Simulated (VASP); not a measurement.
GaIr, 2 atoms in the cell. Symmetry: Pm-3m, No. 221, cubic system. The conventional cell has a = 3.004 Å, b = 3.004 Å, c = 3.004 Å, α = 90.00°, β = 90.00°, γ = 90.00°. Ir (site symmetry m-3m) has 8 Ga at 2.60 Å as nearest neighbours. Around Ga (site symmetry m-3m) lie 8 Ir at 2.60 Å. 

```yaml
Program: VASP 6.6.1
Task: single point
Functional: PBE
Potentials_or_basis: VASP PAW PBE potentials, release 64 (Ir, Ga_d)
Cutoff: 520 eV
k_mesh: 9 × 9 × 9
Occupations: fermi-dirac, width 0.05 eV
Spin: no spin polarisation
Further_INCAR_settings: ALGO = Normal; EDIFF = 1e-07; NBANDS = 18
```

Potentials or basis: VASP PAW PBE potentials, release 64 (Ir, Ga_d).

Run with:

```console
$ cat potpaw_PBE.64/Ir/POTCAR potpaw_PBE.64/Ga_d/POTCAR > POTCAR
$ mpirun -np 1 vasp_std > vasp.out
```

Hardware: 1 thread of AMD EPYC 9R45 (Zen 5) (shared host).

Question: Estimate the wall time of this run.

Answer: Run time: 11 s on 1 thread of AMD EPYC 9R45 (Zen 5), on a shared host, peak memory 0.12 GiB. Counts: scf iterations 14, k points 35.
